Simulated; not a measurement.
Computed with an electronic-structure code, DFT PBE, scalar-relativistic, plane waves, PAW. All cells share a 420 eV cutoff and Γ-centred k meshes spaced about 0.3 Å⁻¹ or finer (0.25 for metals, 2π included). No spin polarisation.

These are static total energies at zero pressure.

Two relaxed structures of ZrAs₂:

A.

```yaml
crystal:
  lattice:
    - [4.95299, 0.00000, 0.00000]
    - [-2.47649, 4.28941, 0.00000]
    - [0.00000, 0.00000, 5.43002]
  atoms:
    - { symbol: Zr, position: [0.33333, 0.66667, 0.25000] }
    - { symbol: Zr, position: [0.66667, 0.33333, 0.75000] }
    - { symbol: As, position: [0.33333, 0.66667, 0.75000] }
    - { symbol: As, position: [0.66667, 0.33333, 0.25000] }
    - { symbol: As, position: [0.00000, 0.00000, 0.00000] }
    - { symbol: As, position: [0.00000, 0.00000, 0.50000] }
```

B.

```yaml
crystal:
  lattice:
    - [-1.88064, 1.88064, 8.30595]
    - [1.88064, -1.88064, 8.30595]
    - [1.88064, 1.88064, -8.30595]
  atoms:
    - { symbol: Zr, position: [0.63710, 0.63710, 0.00000] }
    - { symbol: Zr, position: [0.36290, 0.36290, 0.00000] }
    - { symbol: As, position: [0.19263, 0.19263, 0.00000] }
    - { symbol: As, position: [0.80737, 0.80737, 0.00000] }
    - { symbol: As, position: [0.50000, 0.00000, 0.50000] }
    - { symbol: As, position: [0.00000, 0.50000, 0.50000] }
```

**Question.** Which form is favoured at zero pressure, and by what margin per atom?

**Answer.** B is lower, by 246 meV/atom. A has the Ni2In type, space group P6_3/mmc (No. 194), 19.2 Å³/atom and no gap on its mesh; B has space group I4/mmm (No. 139), 19.6 Å³/atom and no gap. Counting As atoms around Zr (those within 1.25 times the shortest such distance or 1.15 times the sum of covalent radii; a plus sign parts nearer from farther groups), A has Zr 5+6 and B has Zr 9. In A, Zr has 5 As at 2.72–2.86 Å and 6 As at 3.17 Å; As on a site of symmetry -6m2 is surrounded by 5 Zr at 2.72–2.86 Å and 6 As at 3.17 Å; around As on a site of symmetry -3m lie 2 As at 2.72 Å, 6 As at 3.17 Å and 6 Zr at 3.17 Å. In B, Zr is surrounded by 9 As at 2.82–2.95 Å; As on a site of symmetry 4mm has 5 Zr at 2.82–2.83 Å; around As on a site of symmetry mmm lie 4 As at 2.66 Å and 4 Zr at 2.95 Å. Both come from trial cells of a structure search. A cell as deposited in COD, relaxed alike to Pnma, lies 88 meV/atom below the lower of the two.

Trial moments fell under 0.15 μB along the way in P6_3/mmc and I4/mmm; another start might hold them. With atoms moved at random, B ended within 5 meV/atom of its own energy, in a cell of lower symmetry. Other cells relaxed within their symmetry can be saddle points.

Wall time of the runs, where recorded: PBE single point (2 runs, 6 atoms), 28 to 40 s each on one thread; PBE cell relaxation (3 runs, 6 to 12 atoms), 64 s to 16 min each on one thread; PBE phonon run, 20 min on 3 threads. They ran on Arm Neoverse V1. Launch command of the longest: `dft run input.yaml --threads 3 --pin off --max-ram 7680MiB --backend cpu --events-out ev --progress --plain --runs-dir out`. This isn't a like-for-like benchmark. The hosts were shared, so the times are rough. The program was a development build.
